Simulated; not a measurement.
GaAs:

```
As Ga
1.0
     3.99359    0.00000    0.00000
    -1.99680    3.45855    0.00000
     0.00000    0.00000    6.58611
As Ga
2 2
Direct
  0.66667 0.33333 0.87402
  0.33333 0.66667 0.37402
  0.66667 0.33333 0.49998
  0.33333 0.66667 0.99998
```

Measurements of this composition are mostly on another form, of space group No. 216.

| Item | Value |
| --- | --- |
| Program | unnamed code |
| Task | relaxation of cell and atoms |
| Functional | PBE |
| Potentials or basis | built-in PAW |
| Cutoff | 420 eV (not typed: the program's choice for these potentials) |
| k mesh | 8 × 8 × 4 |
| Occupations | fermi-dirac, width 0.05 eV |
| Spin | no spin polarisation |

At the start: volume 22.74 Å³/atom.

Question: Where does the relaxation end?

Answer: It ends after 4 steps and the volume is 23.69 Å³/atom (+4.1 %); space group P6_3mc (No. 186, to 0.05 Å).

The path:
```csv
step,energy change (eV),largest force (eV/Å),volume (Å³)
1,0.0000,0.0141,90.97
2,-0.0298,0.0058,94.11
3,-0.0307,0.0008,94.74
4,-0.0314,0.0008,94.74
```

Final structure:
```
CELL_PARAMETERS angstrom
4.04916 0.00000 0.00000
-2.02458 3.50667 0.00000
0.00000 0.00000 6.67237
ATOMIC_POSITIONS crystal
As 0.66667 0.33333 0.87405
As 0.33333 0.66667 0.37405
Ga 0.66667 0.33333 0.49995
Ga 0.33333 0.66667 0.99995
```

Caveat: the plane-wave basis is chosen anew once the cell has moved, so the energies of steps on either side of that aren't comparable.

The PBE cell relaxation behind this (4 atoms in its input) needed 35 s of wall time on 2 threads of Intel Xeon at 2.5 GHz (Skylake/Cascade Lake), with a peak memory of 0.43 GiB. Launch command: `dft run input.yaml --threads 2 --pin off --max-ram 5632MiB --backend cpu --events-out ev --progress --plain --runs-dir out`. The host was shared, so the time is rough. The program was a development build.
